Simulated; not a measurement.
Clean, relaxed (110) surface of GaAs, space group F-43m (No. 216) (top face towards +c; atoms held fixed, by place in the list: 1, 2, 3, 4):

```yaml
crystal:
  lattice:
    - [4.00100, 0.00000, 0.00000]
    - [0.00000, 5.65828, 0.00000]
    - [0.00000, 0.00000, 23.00151]
  atoms:
    - { symbol: Ga, position: [0.50000, 0.50000, 0.36954] }
    - { symbol: As, position: [0.00000, 0.25000, 0.36954] }
    - { symbol: Ga, position: [0.00000, 0.00000, 0.45651] }
    - { symbol: As, position: [0.50000, 0.75000, 0.45651] }
    - { symbol: Ga, position: [0.50000, 0.50525, 0.54845] }
    - { symbol: As, position: [0.00000, 0.25760, 0.54357] }
    - { symbol: Ga, position: [0.00000, 0.93789, 0.61241] }
    - { symbol: As, position: [0.50000, 0.72521, 0.64066] }
```

These are results of DFT PBEsol, scalar-relativistic, plane waves, PAW, not measurements. Plane waves to 420 eV, a k mesh through Γ of 7×5×1 on the computed 8-atom cell and Gaussian smearing (0.05 eV); no spin polarisation. A dipole correction removes the field between periodic images along c.

E_ads counts from the clean slab and the free adsorbate (spin-polarised where it has unpaired electrons); negative means bound. With the adsorbate the cell is lengthened along c to keep the vacuum.

Task: CO is put at the hollow (As-As-Ga) at (0.00, 0.46), 0.6 Å under the top layer site, one adsorbate per 22.6 Å². What structure does it relax to?

Result: E_ads = -0.41 eV. Contacts: C–Ga 2.11 Å. Bonds within the adsorbate: C–O 1.14 Å.

```xyz
10
Lattice="4.0010 0.0000 0.0000 0.0000 5.6583 0.0000 0.0000 0.0000 26.1515" Properties=species:S:1:pos:R:3 pbc="T T T"
Ga    2.0005    2.8291    8.5000
As    0.0000    1.4146    8.5000
Ga    0.0000    0.0000   10.5005
As    2.0005    4.2437   10.5005
Ga    2.0005    2.8532   12.6020
As    0.0000    1.4435   12.4926
Ga    0.0000   -0.2560   14.2209
As    2.0005    4.0733   14.7321
C     0.0000    0.8275   16.0337
O     0.0000    1.2284   17.0989
```

Each end is the local minimum or symmetric point that its start leads to. The slab is only 6.0 Å thick, so the energies aren't converged with thickness.

Wall-clock times, where recorded: PBEsol cell relaxation (2 atoms), 1.8 s on 4 threads; PBEsol relaxation (4 runs, 2 to 10 atoms), 42 s to 12 min each on 1 to 2 threads. They ran on AMD EPYC 9R45 (Zen 5) or Intel Xeon Platinum 8488C (Sapphire Rapids), where recorded. Launch command of the longest: `dft run input.yaml --threads 2 --pin off --max-ram 5120MiB --backend cpu --events-out ev --progress --plain --runs-dir out`. This isn't a like-for-like benchmark. Some hosts were shared with other jobs. The program was a development build.
